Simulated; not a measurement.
## LuCuS2, space group P3m1: a Hubbard U by linear response, step by step

With the program through its Python package.

The cells in order, each with its output:

```python
from dataclasses import dataclass

import dft as az
from ase import Atoms
```

```python
@dataclass(frozen=True)
class RunConfig:
    xc: str = "lda"
    mesh: tuple[int, ...] = (6, 6, 4)
    occupations: str = "Fixed"
    ecut: int = 450
```

```python
opts = RunConfig()
```

```python
atoms = Atoms(
    ["Lu", "Cu", "S", "S"],
    scaled_positions=[
        [1 / 3, 2 / 3, 0.0028656],
        [2 / 3, 1 / 3, 0.3976766],
        [2 / 3, 1 / 3, 0.77342986],
        [0.0, 0.0, 0.26902794],
    ],
    cell=[
        [3.82995242, 0.0, 0.0],
        [-1.91497621, 3.31683609, 0.0],
        [0.0, 0.0, 6.06580551],
    ],
    pbc=True,
)
system = az.Crystal.from_ase(atoms)
```

```python
len(system.resolved().sites)
```

    4

```python
calculation = (
    system.calculation()
    .functional(opts.xc)
    .kpoints(*opts.mesh)
    .occupations(opts.occupations)  # whole-number filling, right only where there is a gap
    .basis(opts.ecut)  # cutoff of the orbital basis
    .hubbard("Cu", "d", u_eff="linear-response")
    .band_table()  # levels at the mesh points
)
# within one cell the perturbed atoms see their images, so U is that of this cell
found = []
```

```python
def keep(event):
    if event["event"] == "lr_u_result":
        found.append(event["data"])


outcome = calculation.session().plan().execute(on_event=keep)
data = outcome.report
```

    RunWarning: iter 1: σ=0 fill of 28 bands saw a band overlap (occupied 12.6169 eV > unoccupied 12.4677 eV) — on an unconverged iterate often a transient of an unconverged empty band; one that stands at the close is told there (band_overlap_at_count); if the run fails to converge, the spectrum is likely genuinely [...]

```python
data["mixing_algorithm"], data["preconditioner"], data["eigensolver"]
```

    ('MSR1', 'Resta', 'band_cg')

```python
outcome.lattice.cell_ang
```

    array([[ 3.82995242,  0.        ,  0.        ],
           [-1.91497621,  3.31683609,  0.        ],
           [ 0.        ,  0.        ,  6.06580551]])

```python
outcome.unlabelled_reasons
```

    ['no_forces', 'linear_response_hubbard']

```python
for orbit in found[-1]["orbits"]:
    print(f"sites {orbit['sites']}: n0 = {orbit['n0']:.3f}, chi0 = {orbit['chi0_per_ev']:.4f}/eV, chi = {orbit['chi_per_ev']:.4f}/eV, U = {orbit['u_ev']:.2f} eV")
print("cycles:", found[-1]["n_cycles"], " band edges:", data.get("band_edges_ev"))
```

    sites [1]: n0 = 9.771, chi0 = -0.0775/eV, chi = -0.0414/eV, U = 11.24 eV
    cycles: 1  band edges: [9.782771052489073, 11.604765228973184]

Reading the output:
- Spin is left out of this run.
- The structure comes from a database of computed cells and needn't be a stable or known phase.
- Levels are Kohn-Sham eigenvalues on this mesh, without spin-orbit coupling.
- Warnings are shown shortened and without file and line.
- The computed U depends on the projectors, on the cell (the perturbed atoms see their images) and on the spin treatment typed in the script; a run with no .spin step is spin-unpolarised.
- Finished in 43 s on 1 thread of Arm Neoverse V2, on a shared host, peak memory 0.48 GiB.
